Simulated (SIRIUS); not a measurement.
Here is a SIRIUS 7.12.0 calculation.

sirius.json

```json
{
  "control": {
    "processing_unit": "cpu",
    "verbosity": 2,
    "num_bands_to_print": 17,
    "print_forces": true,
    "print_stress": true
  },
  "parameters": {
    "electronic_structure_method": "pseudopotential",
    "xc_functionals": ["XC_GGA_X_PBE_SOL", "XC_GGA_C_PBE_SOL"],
    "gk_cutoff": 9.4,
    "pw_cutoff": 18.8,
    "ngridk": [9, 9, 9],
    "shiftk": [0, 0, 0],
    "smearing": "fermi_dirac",
    "smearing_width": 0.0018374661,
    "num_bands": 17,
    "num_mag_dims": 0,
    "num_dft_iter": 100,
    "energy_tol": 1e-08,
    "density_tol": 1e-06
  },
  "iterative_solver": {
    "type": "davidson",
    "min_tolerance": 1e-10
  },
  "mixer": {
    "type": "anderson",
    "beta": 0.7,
    "max_history": 8
  },
  "settings": {
    "tol_ne": 1e-10,
    "pseudo_grid_cutoff": 6.5
  },
  "unit_cell": {
    "lattice_vectors": [
      [0.0, 4.790455725926, 4.790455725926],
      [4.790455725926, 0.0, 4.790455725926],
      [4.790455725926, 4.790455725926, 0.0]
    ],
    "atom_coordinate_units": "lattice",
    "atom_types": ["Se", "Be"],
    "atom_files": {
      "Se": "Se.json",
      "Be": "Be.json"
    },
    "atoms": {
      "Se": [
        [0.75, 0.75, 0.75]
      ],
      "Be": [
        [0.0, 0.0, 0.0]
      ]
    }
  }
}
```

Potentials or basis: PseudoDojo 0.4.1 PBEsol standard (scalar relativistic).

The run is started by

```console
$ upf_to_json Se.upf
$ upf_to_json Be.upf
$ OMP_NUM_THREADS=1 sirius.scf --input=sirius.json --output=out.json --task=0
```

**Question.** What does it give for the pressure?

**Answer.** 3.0 GPa.

**Question.** Predict the band gap on the k mesh.

**Answer.** 2.48 eV.

Caveat: an odd mesh through Γ misses points on the zone boundary, where band edges often lie.

The PBEsol single point behind this (2 atoms in its input) needed 26 s on one thread of Intel Xeon Platinum 8488C (Sapphire Rapids). The host was shared with other jobs.
